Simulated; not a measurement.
Something may be wrong with this calculation of In2Au.

File input.yaml:

```yaml
crystal:
  lattice:
    - [-0.06502, 3.251, 3.251]
    - [3.251, -0.06502, 3.251]
    - [3.18598, 3.18598, 0.0]
  atoms:
    - { symbol: Au, position: [0.0, 0.0, 0.0] }
    - { symbol: In, position: [0.75, 0.75, 0.75] }
    - { symbol: In, position: [0.25, 0.25, 0.25] }
hamiltonian:
  xc: pbesol
  pseudopotentials: { kind: paw }
kpoints:
  mp_grid: { grid: [6, 6, 6] }
scf:
  occupations: { method: fermi_dirac, width: 0.05 }
  max_iter: 80
output:
  forces: true
  stress: true
  eigenvalues: true
basis:
  ecutrho_ratio: 1
```

Potentials or basis: built-in PAW.

Launch:

```bash
$ dft run input.yaml --threads 2 --pin off --max-ram 5632MiB --backend cpu --events-out ev --progress --plain --runs-dir out
```

Output:

```text
Warning: basis.ecutrho_ratio = 1 (ecutrho = 420 eV) is below the records' recommended 1680 eV
settings of this run that can trade accuracy for cost: basis.ecutrho_ratio < 4. Do not mix this run's numbers with those of runs without the same settings; the input reference describes each key
Warning: RAYON_NUM_THREADS=2 ignored (pool sized by the plan → 2); use --threads N
Engine: dft, aarch64-unknown-linux-gnu
Pseudopotentials: kind: paw
Pseudopotential: Au, paw, valence charge 19, recommended cutoff 420 eV (normal), Au.paw
Pseudopotential: In, paw, valence charge 13, recommended cutoff 420 eV (normal), In.paw
Functional definition: PBEsol
  exchange = pbesol_x
  correlation = pbesol_c
Crystal: 3 atoms, lattice volume = 68.692 Å³
Basis set: ecut = 420 eV, 1343 PW (Γ), exchange–correlation on 48×48×48 points (8 copies of the dense FFT grid, shifted against one another)
Bands: 27, of which v1, the nominal top of the filled ones, is band 23 counted from 1 (22 counted from 0)
Symmetry: 8 space group operations
Space group: Immm (ITA 71), of the structure as read, at distance tolerance 4.1e-5 Å
k-points: 46 of 216
Non-local potential: Au, projectors of the file, l = 0: 3, l = 1: 2, l = 2: 2, l = 3: 1
Non-local potential: In, projectors of the file, l = 0: 2, l = 1: 2, l = 2: 2, l = 3: 2
PAW form: soft (Blöchl's): semilocal exchange-correlation on the pseudo side does not see the compensation charge
[... 24 lines left out ...]
  E_band       = -354.697505
  E_kinetic    = 1092.054092
  E_local      = -4668.848837  (includes V_loc(G=0)·N_el)
  E_nonlocal   = 811.261816
  E_hartree    = 1927.308365
  E_xc         = -655.664844
  E_vxc        = -477.173433  (∫ρ·V_xc dr)
  E_paw        = -17731.836154  (= ΣΔE_a)
  E_vpaw       = -966.486396  (= ΣTr[D̂ρ^β])
  E_aug_tail   = -0.122115  (compensation charges beyond the density's cutoff)
  E_ewald      = -4833.581129
  E_core_change = 0.781284  (= ΣΔE_core)
  E_smearing   = -0.011599  (= −TS)
  E_closure    = -0.000000  (closes the sum)
  Σ components = -24058.659120   (vs F -24058.659120, Δ=0.00e0)
--- Forces (eV/Å), atoms counted from 1 ---
  atom   1  Au     0.00000000     0.00000000     0.00000000
  atom   2  In     0.00000000    -0.00000000    -0.28627300
  atom   3  In     0.00000000     0.00000000     0.28627300
  max |Σ_I F_I| component: 1.52e-18 eV/Å
--- Stress (GPa, compression-positive) ---
        0.942844       1.331949      -0.000000
        1.331949       0.942844       0.000000
       -0.000000       0.000000       1.167896
  P = ⅓ Tr σ = 1.0179 GPa (10.179 kbar)
[... 5 lines left out ...]
settings of this run that can trade accuracy for cost: basis.ecutrho_ratio < 4. Do not mix this run's numbers with those of runs without the same settings; the input reference describes each key
```

Problem. What happened, and what is wrong with the input?

Solution. The calculation finished and met its thresholds. The input holds a flaw that was put in on purpose: a density cutoff under the waves' (basis.ecutrho_ratio = 1). The program doesn't stop on it, so the numbers can't be trusted though the run ends normally.

Cost: the PBEsol single point behind this (3 atoms in its input) took 4.5 s of wall time on 2 threads of Arm Neoverse V1, with a peak memory of 0.38 GiB. The host was shared, so the time is rough. The program was a development build.
